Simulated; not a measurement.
**CuF2: relaxation of cell and atoms with PBEsol**

CuF2:

```
Cu F
1.0
     3.32000    0.00000    0.00000
     0.00000    4.54000    0.00000
    -2.78687    0.00000    4.55893
Cu F
2 4
Direct
  0.00000 0.50000 0.50000
  0.00000 0.00000 0.00000
  0.25600 0.20000 0.80000
  0.74400 0.70000 0.70000
  0.74400 0.80000 0.20000
  0.25600 0.30000 0.30000
```

```
Program             : unnamed code
Task                : relaxation of cell and atoms
Functional          : PBEsol
Potentials or basis : built-in PAW
Cutoff              : 420 eV (not typed: the program's choice for these potentials)
k mesh              : 9 × 6 × 6
Occupations         : fermi-dirac, width 0.05 eV
Spin                : no spin polarisation
```

```
Relaxed volume                         : 11.37 Å³/atom
Relaxed cell                           : a = 3.220 Å, b = 4.615 Å, c = 5.349 Å, α = 90.00°, β = 120.85°, γ = 90.00°
Space group after relaxing (to 0.05 Å) : P2_1/c (No. 14)
Energy gained by relaxing              : 4.3 meV/atom
Ionic steps                            : 11
Pressure after relaxing                : 0.0 GPa
Band gap on the k mesh                 : none (metal or under the smearing width)
```

Step by step:
```csv
step,energy change (eV),largest force (eV/Å),volume (Å³)
1,0.0000,0.2253,68.72
2,-0.0132,0.1632,68.65
3,-0.0255,0.0333,68.25
4,-0.0243,0.0086,68.53
5,-0.0253,0.0030,68.35
6,-0.0253,0.0037,68.35
7,-0.0256,0.0035,68.35
8,-0.0261,0.0036,68.25
9,-0.0258,0.0037,68.25
10,-0.0259,0.0006,68.24
11,-0.0258,0.0006,68.24
```

Final structure:
```yaml
crystal:
  lattice:
    - [3.22000, 0.00000, -0.01429]
    - [0.00000, 4.61546, 0.00000]
    - [-2.72255, 0.00000, 4.60385]
  atoms:
    - { symbol: Cu, position: [0.00000, 0.50000, 0.50000] }
    - { symbol: Cu, position: [0.00000, 0.00000, 0.00000] }
    - { symbol: F, position: [0.24763, 0.20732, 0.79310] }
    - { symbol: F, position: [0.75237, 0.70732, 0.70690] }
    - { symbol: F, position: [0.75237, 0.79268, 0.20690] }
    - { symbol: F, position: [0.24763, 0.29268, 0.29310] }
```

Levels at points of the mesh, in eV from the Fermi level:
```tsv
k point	band 29	band 30	band 31	band 32	band 33	band 34	band 35	band 36	band 37	band 38
(0.00, 0.00, 0.00)	-1.45	-1.17	-0.81	-0.22	-0.07	0.81	3.18	8.67	8.71	9.73
(0.00, 0.00, -0.50)	-1.19	-1.19	-0.47	-0.47	-0.04	-0.04	5.75	5.75	9.84	9.84
(0.00, -0.50, 0.00)	-1.18	-1.18	-0.50	-0.50	0.02	0.02	5.74	5.74	9.80	9.80
(0.00, -0.50, -0.50)	-1.04	-1.04	-0.66	-0.66	-0.02	-0.02	7.06	7.06	8.17	8.17
```

Wall time 110 s on 2 threads of AMD EPYC 7R43 64-Core Processor (Zen 3), with other jobs on the host, peak memory 0.58 GiB.

Caveat: the plane-wave basis is chosen anew once the cell has moved, so the energies of steps on either side of that aren't comparable; the pressure holds a Pulay correction of +0.8 GPa for the finite cutoff; the run has no spin polarisation; semilocal functionals often make such compounds metallic where correlation or magnetic order opens a gap, which also shifts bond lengths; the PAW data sets come from PBE, with cores solved anew for the run's functional, which leaves a small shift of forces and pressure. With open d or f shells a metallic result of PBEsol can be an artefact of self-interaction; +U or a hybrid may open a gap.
